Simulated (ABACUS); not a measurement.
The system is ZrSiS.

```
Zr S Si
1.0
     3.54400    0.00000    0.00000
     0.00000    3.54400    0.00000
     0.00000    0.00000    8.05500
Zr S Si
2 2 2
Direct
  0.50000 0.00000 0.72750
  0.00000 0.50000 0.27250
  0.50000 0.00000 0.37800
  0.00000 0.50000 0.62200
  0.50000 0.50000 0.00000
  0.00000 0.00000 0.00000
```

* Program: ABACUS 3.10.1
* Task: single point
* Functional: PBE
* Potentials or basis: PseudoDojo NC SR 0.4.1 PBE standard
* Cutoff: 898 eV
* Density cutoff: 3592 eV
* Basis: plane waves
* k mesh: 8 × 8 × 4
* Occupations: fermi-dirac, width 0.05 eV
* Spin: no spin polarisation

On this cell: pressure 1.9 GPa; largest force 0.326 eV/Å; band gap on the k mesh none (metal or under the smearing width).

The same run follows on a disturbed copy (atoms moved at random, drawn with an rms of 0.05 Å):

```
Zr S Si
1.0
     3.54400    0.00000    0.00000
     0.00000    3.54400    0.00000
     0.00000    0.00000    8.05500
Zr S Si
2 2 2
Cartesian
  1.7810 0.0572 5.8652
  0.0103 1.7638 2.1711
  1.7026 0.0335 3.0159
  0.0193 1.7848 5.0496
  1.7571 1.7921 -0.0493
  0.0349 0.0331 -0.0097
```

Question: What does the disturbed cell give?

Answer: The energy (extrapolated to zero smearing) moves by +12.4 meV/atom; pressure 2.6 GPa; largest force 0.825 eV/Å; band gap on the k mesh none (metal or under the smearing width).

Forces on the atoms (eV/Å):
```
Zr   0.115 -0.453  0.108
Zr  -0.563  0.432 -0.316
S    0.708 -0.314  0.283
S   -0.236  0.338 -0.499
Si   0.302  0.155  0.414
Si  -0.326 -0.158  0.010
```

Stress tensor (GPa, compression positive):
```
 2.24 -0.15  0.27
-0.15  2.65  0.32
 0.27  0.32  2.85
```

Caveats: there are fewer bands than atomic start orbitals, so a level may be missed at k points of high symmetry.

Run times: of two timed runs behind this (PBE single point; inputs of 6 atoms), the shorter took 32 s of wall time and the longer 1.7 min, on 4 MPI ranks of Intel Xeon 6975P-C (Granite Rapids). Launch command: `OMP_NUM_THREADS=1 mpirun -np 4 abacus > log`. The hosts were shared, so the times are rough.
